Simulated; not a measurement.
The system is TiOs.

```
Os Ti
1.0
     3.08000    0.00000    0.00000
     0.00000    3.08000    0.00000
     0.00000    0.00000    3.08000
Os Ti
1 1
Direct
  0.00000 0.00000 0.00000
  0.50000 0.50000 0.50000
```

```yaml
Program: an electronic-structure code
Task: relaxation of cell and atoms
Functional: PBE
Potentials_or_basis: built-in PAW
Cutoff: "420 eV (not typed: the program's choice for these potentials)"
k_mesh: 9 × 9 × 9
Occupations: fermi-dirac, width 0.05 eV
Spin: no spin polarisation
```

At the start: volume 14.61 Å³/atom.

Q: Where does the relaxation end?

A: It ends after 4 steps and the volume is 14.83 Å³/atom (+1.5 %); space group Pm-3m (No. 221, to 0.05 Å).

Step by step:
| step | energy change (eV) | largest force (eV/Å) | volume (Å³) |
| --- | --- | --- | --- |
| 1 | 0.0000 | 0.0000 | 29.22 |
| 2 | -0.0048 | 0.0000 | 29.66 |
| 3 | -0.0048 | 0.0000 | 29.65 |
| 4 | -0.0049 | 0.0000 | 29.65 |

Final structure:
```
CELL_PARAMETERS angstrom
3.09512 0.00000 0.00000
0.00000 3.09512 0.00000
0.00000 0.00000 3.09512
ATOMIC_POSITIONS crystal
Os 0.00000 0.00000 0.00000
Ti 0.50000 0.50000 0.50000
```

Caveat: the plane-wave basis is chosen anew once the cell has moved, so the energies of steps on either side of that aren't comparable.

The PBE cell relaxation behind this (2 atoms in its input) took 3.8 s (wall time) on 2 threads of Arm Neoverse V2, with a peak memory of 0.31 GiB. Command: `dft run input.yaml --threads 2 --pin off --max-ram 5632MiB --backend cpu --events-out ev --progress --plain --runs-dir out`. The host was shared, and the program was a development build.
